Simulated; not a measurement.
# ScCd: straining the crystal, uniaxial strain along a

The task here is to estimate one member of a computed series from the others.

Program: an electronic-structure code. Level of theory: DFT PBE, scalar-relativistic, plane waves, PAW. These are calculated values, not measurements.

2 further runs of the same task are left out: 2 set aside as unsound or not needed.

## The system as given

It takes space group Pm-3m (No. 221, cubic). Conventional cell: a = 3.543 Å, b = 3.543 Å, c = 3.543 Å, α = 90.00°, β = 90.00°, γ = 90.00°. Sc (site symmetry m-3m) has 8 Cd at 3.07 Å as nearest neighbours. Cd (site symmetry m-3m) is surrounded by 8 Sc at 3.07 Å.

Coordinates:

```xyz
2
Lattice="3.5430 0.0000 0.0000 0.0000 3.5430 0.0000 0.0000 0.0000 3.5430" Properties=species:S:1:pos:R:3 pbc="T T T"
Sc    1.7715    1.7715    1.7715
Cd    0.0000    0.0000    0.0000
```

It goes back to an entry of the Materials Project, which need not be the stable form.

This cell was relaxed beforehand with the same method: volume 22.24 Å³/atom, gap on the mesh none (metal).

The unstrained cell comes from an earlier run at this level (2 atoms, E(σ→0) -10390.8583 eV, gap none (metal)).

The first run:

Input file input.yaml:

```yaml
crystal:
  lattice:
    - [3.507523199, 0.0, 0.0]
    - [0.0, 3.5518101081, 0.0]
    - [0.0, 0.0, 3.5518101081]
  atoms:
    - { symbol: Sc, position: [0.5, 0.5, 0.5] }
    - { symbol: Cd, position: [0.0, 0.0, 0.0] }
basis:
  ecutwfc: 420
kpoints:
  mp_grid: { grid: [12, 12, 12] }
hamiltonian:
  xc: pbe
scf:
  occupations: { method: gaussian, width: 0.1 }
output:
  forces: true
  stress: true
  eigenvalues: true
relax:
  adjacent_minimum: "off"
  f_tol: 0.008
  max_steps: 40
  cell: { stress_tol: 0.05, fix: [a, angles] }
```

Steps of the session up to this table: The cell strained by -1.0 %; Strain +1.0 %; The cell strained by -2.0 %; The cell strained by +2.0 %; The cell strained by -3.0 %; The cell strained by +3.0 %.

One table of the session follows, with a row left open; its other results are not shown here.

Lengths are those of the vectors of the cell that was run; stresses in GPa:

| strain (%) | ΔE (meV/atom) | a (Å) | b (Å) | c (Å) |
| --- | --- | --- | --- | --- |
| -3.0 | 2.6 | 3.437 | 3.585 | 3.585 |
| -2.0 | ? | ? | ? | ? |
| -1.0 | 0.3 | 3.508 | 3.557 | 3.557 |
| +0.0 | 0.0 | 3.543 | 3.543 | 3.543 |
| +1.0 | 0.3 | 3.578 | 3.528 | 3.528 |
| +2.0 | 1.1 | 3.614 | 3.514 | 3.514 |
| +3.0 | 2.3 | 3.649 | 3.500 | 3.500 |

Estimate the missing values for strain (%) = -2.0.

Worked estimate for «ΔE (meV/atom)». A straight line through the neighbours (-3.0, 2.6) and (-1.0, 0.3) gives 2.6 + (0.3 − 2.6) × (-2.0 + 3.0) / (-1.0 + 3.0) = 1.4; a parabola fitted to 3 rows on both sides gives 1.2.

The run gave: ΔE (meV/atom): 1.1; a (Å): 3.472; b (Å): 3.571; c (Å): 3.571. In «ΔE (meV/atom)» the line misses by +0.3 and the parabola by +0.1.

ΔE is over the unstrained cell. Stress in GPa, positive in compression, on the Cartesian axes of the input. 

Wall times with 2 atoms in the input: PBE single point, 3.1 s on one thread; PBE cell relaxation (7 runs), 3.8 to 35 s each on 1 to 4 threads. They ran on AMD EPYC 7R43 (Zen 3), where recorded. The times give a sense of scale, and aren't a controlled comparison. Some hosts were shared, and the program was a development build.
